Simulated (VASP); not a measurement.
# Atomic planes for one kind of calculation, face levels against surface energy, atoms not relaxed

VASP 6.6.1, surface energy with PBE. Wanted: surface energy, atoms not relaxed within 0.02 J/m²; face levels within 0.04 eV.

How a row was found: one setting at a time is tightened, the rest of the input stays as it is, and the loosest value from which all tighter runs agree with the tightest within half of the tolerance is taken.

In 7 of the 9 materials the face levels asks for a tighter value than the surface energy, atoms not relaxed, in 1 it is the other way round, and in 1 both need the same.

| Material | Surface energy, atoms not relaxed: atomic planes | Face levels: atomic planes |
|---|---|---|
| KCl (slab) | ≤ 2 | 4 |
| MgO (slab) | ≤ 2 | 7 |
| HfO₂ (slab) | ≤ 3 | 6 |
| CdTe (slab) | 4 | 4 |
| MgTe (slab) | 4 | > 5 |
| BN (slab) | 6 | > 9 |
| ZnS (slab) | 6 | 10 |
| ZnSe (slab) | 7 | 8 |
| Si (slab) | 9 | 6 |

A ≤ means that even the loosest run tried was enough; a > means that the value before the tightest run was still off, so the need isn't settled.

Timing: 9 timed runs behind this (PBE relaxation; inputs of 8 to 22 atoms) took 8.3 to 30 min of wall time each (median 19 min), on 4 to 8 MPI ranks of various AMD EPYC and Intel Xeon processors. The hosts were shared with other jobs, which can slow a run.
